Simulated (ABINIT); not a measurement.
Runs of ABINIT 10.8.3 (patched build) on Hf. It takes space group P6_3/mmc (No. 194, hexagonal). Conventional cell: a = 3.197 Å, b = 3.197 Å, c = 5.058 Å, α = 90.00°, β = 90.00°, γ = 120.00°. Hf (site symmetry -6m2) has 12 Hf at 3.13 to 3.20 Å as nearest neighbours. 

```tsv
task	level	potentials or basis	k mesh	cutoff (eV)	smearing	bands in the sums	broadening (eV)	scissor shift (eV)	tensor components	fine-grid cutoff	gap on the mesh (eV)	pressure (GPa)
single point	PBE	PseudoDojo NC SR PBE v0.4.1 standard	8 × 8 × 4	707	fermi-dirac 0.05 eV	-	-	-	-	-	none	(a)
optical spectrum	LDA	PseudoDojo NC SR LDA v0.4.1 standard	16 × 16 × 8, shifted	707	fermi-dirac 0.2 eV	18	0.05	0	[11, 33]	-	-	-8.5
optical spectrum	PBE	PseudoDojo NC SR PBE v0.4.1 standard	16 × 16 × 8, shifted	707	fermi-dirac 0.136 eV	20	0.05	0	[11, 33]	-	-	0.7
positron lifetime	PBE	JTH PAW PBE v2.0	7 × 7 × 4	381	methfessel-paxton 0.2 eV	-	-	-	-	761.919 eV	none	-
positron lifetime	PBEsol	JTH PAW PBE v2.0	7 × 7 × 4	381	fermi-dirac 0.1 eV	-	-	-	-	761.919 eV	none	-
single point	LDA	PseudoDojo NC SR LDA v0.4.1 standard	8 × 8 × 4	707	fermi-dirac 0.05 eV	-	-	-	-	-	none	-9.2
```

Alike in all rows: no spin polarisation; cell as given.

**Question.** Estimate the missing entries.

**Answer.** (a) 0.3.

Caveats: the intraband (Drude) term is left out (some runs); spectra need much finer meshes, so this one isn't converged (some runs); independent-particle spectra lack excitons (some runs); the PAW basis is incomplete for the positron (some runs); the PAW data sets were made with another functional, which shifts forces and pressure a little (some runs).

A k mesh can miss the band edges, and the runs leave out spin-orbit coupling on Hf.

A gap of «none» marks a metal or a gap under the smearing width.

Cost: 6 timed runs behind this (inputs of 2 atoms) needed 6.8 s to 4.1 min of wall time each (median 16 s), on one thread of Arm Neoverse V2 or Intel Xeon 6975P-C (Granite Rapids). Of these: PBE single point, 15 s; LDA single point, 18 s. This isn't a like-for-like benchmark. The hosts were shared with other jobs, which can slow a run.
